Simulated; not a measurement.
## CrAgS2 (R3m): the held moment from field and pressure

The geometry is a measured structure from COD (the entry's cell lengths or inner coordinates differ somewhat from later room-temperature determinations), held fixed and not relaxed.

Functional, mesh and filling: LDA, 11×11×11 k mesh, Fermi–Dirac smearing of 0.08 eV. PAW means the program on its default frozen-core files. Site moments are integrated in spheres about the atoms.

The input and its command:

```yaml
crystal:
  lattice:
    - [1.7487, 1.0096124157, 6.827]
    - [-1.7487, 1.0096124157, 6.827]
    - [0.0, -2.0192248315, 6.827]
  atoms:
    - { symbol: Cr, position: [0.0, 0.0, 0.0], spin: 3.0 }
    - { symbol: Ag, position: [0.156, 0.156, 0.156] }
    - { symbol: S, position: [0.2713, 0.2713, 0.2713] }
    - { symbol: S, position: [0.7341, 0.7341, 0.7341] }
magnetization:
  spin_polarized: true
kpoints:
  mp_grid: { grid: [11, 11, 11] }
scf:
  occupations: { method: fermi_dirac, width: 0.08 }
  lower_state_search: "off"
hamiltonian:
  xc: lda
  pseudopotentials: { kind: paw }
output:
  forces: true
  stress: true
  eigenvalues: true
  populations: true
  dos: { projected: true, de: 0.1, e_range: [-8, 5] }
  write_density: true
  write_potential: true
  elf: true
  volumetric_format: npy
```

Command: `dft run input.yaml --threads 2 --pin off --max-ram 6144MiB --backend cpu --events-out ev --progress --plain --runs-dir out`

The free run ends with 2.99 μB per cell. Further runs hold the cell's moment M by two Fermi levels; B is half their difference over μB, positive where the field raises M. Some of them:

| M (μB/cell) | B (T) | ΔF over the free run (meV/cell) | pressure (GPa) |
| --- | --- | --- | --- |
| 1.50 | -5516 | 485.6 | -11.4 |
| 2.54 | -5874 | 116.0 | -8.7 |
| 3.59 | 18106 | 485.4 | -5.7 |

Question: Another run of the series gave B (T) = 22007, ΔF over the free run (meV/cell) = 1009.6, pressure (GPa) = -4.3. Which moment was held?
A. 2.09
B. 3.29
C. 4.04
D. 0.75

Answer: C. M (μB/cell) = 4.04.

Question: Another run of the series gave B (T) = -6387, ΔF over the free run (meV/cell) = 279.0, pressure (GPa) = -10.0. Which moment was held?
A. 2.09
B. 0.75
C. 3.29
D. 4.04

Answer: A. M (μB/cell) = 2.09.

The whole series:

| M (μB/cell) | B (T) | ΔF over the free run (meV/cell) | pressure (GPa) |
| --- | --- | --- | --- |
| 0.75 | -3345 | 677.4 | -12.4 |
| 1.50 | -5516 | 485.6 | -11.4 |
| 2.09 | -6387 | 279.0 | -10.0 |
| 2.54 | -5874 | 116.0 | -8.7 |
| 3.29 | 14811 | 198.3 | -6.5 |
| 3.59 | 18106 | 485.4 | -5.7 |
| 4.04 | 22007 | 1009.6 | -4.3 |

The PAW files were made with PBE; the program remakes their cores once for the run's functional and then keeps them frozen. The runs typed with the search for lower states off end where their start leads. The magnetic state is the one that this cell and start allow. It needn't be the compound's measured order, which may need a larger cell or be absent.

Time and hardware: 8 timed runs behind this (inputs of 4 atoms) needed 34 to 69 s of wall time each (median 50 s), on 2 threads of Arm Neoverse V1. The hosts were shared, and the program was a development build.
